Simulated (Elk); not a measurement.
Cd: the change of largest V_zz with volume scale

Results calculated with Elk 11.2.3 patched, not measured. All-electron APW+lo DFT of a crystal at fixed atoms, scaled to volume_scale times the given cell; pressure positive in compression, energy less spherical unpolarised free atoms, largest_vzz the field gradient of largest size among the nuclei.

The cell before it is scaled or strained (space group P6_3/mmc, No. 194):
```
CELL_PARAMETERS angstrom
2.97890 0.00000 0.00000
-1.48940 2.57980 0.00000
0.00000 0.00000 5.61770
ATOMIC_POSITIONS crystal
Cd 0.33333 0.66667 0.25000
Cd 0.66667 0.33333 0.75000
```

Settings of every row: method all-electron APW+lo; functional PBE; relativity scalar; k mesh 13x13x6; filling fermi-dirac; smearing width 0.0816 eV; radius times cutoff 8; density cutoff 16 1/bohr; wave l max 10; potential l max 7; inner l max 3; radial mesh scale 2; empty states per atom 8; radial step 4; loop limit 120; point nuclei yes; added local orbitals none.

Atom:
```csv
element,start moment (sign of the seed field),sphere radius (Å)
Cd,0,1.3759
Cd,0,1.3759
```

Limits: field gradient without spin-orbit coupling on heavy atoms; no gap: field gradients move with the k mesh.

```csv
row,volume scale,V (Å³/atom),largest V_zz (1e21 V/m^2)
1,0.94,20.291,8.338
2,0.9405,20.302,8.33
3,0.96,20.722,8.038
4,0.97,20.938,7.893
5,0.98,21.154,7.753
6,0.99,21.37,?
7,1.01,21.801,7.364
8,1.02,22.017,7.243
9,1.03,22.233,7.126
10,1.04,22.449,7.013
11,1.06,22.881,6.794
```

Question: what largest V_zz should row 6 give?

Worked fit of largest V_zz. Take t = volume scale − 1. The shown rows have t = -0.06, -0.0595, -0.04, -0.03, -0.02, 0.01, 0.02, 0.03, 0.04, 0.06. Least squares give largest V_zz = 7.4903 − 12.838 × t + 21.25 × t² 1e21 V/m^2; a straight line predicts inner rows, each left out in turn, worse (root mean square 0.027 against 0.0019 1e21 V/m^2). The rows lie off it by 0.001, 0.001, 0.000, -0.002, -0.003, 0.000, 0.001, 0.002, 0.002, -0.003. The withheld row has t = -0.01, so the fit gives 7.4903 − 12.838 × (-0.01) + 21.25 × (-0.01)² = 7.621 1e21 V/m^2.

The calculation gave 7.62 1e21 V/m^2. The fit lies 0.001 1e21 V/m^2 (0.065 % of the column's range) above it, one unit of the last digit.

Cost: 11 timed runs behind this (inputs of 2 atoms) took 25 to 65 s of wall time each (median 37 s), on one thread of Intel Xeon 6975P-C (Granite Rapids) or Intel Xeon Platinum 8488C (Sapphire Rapids), where recorded. Some hosts were shared, so the times are rough.
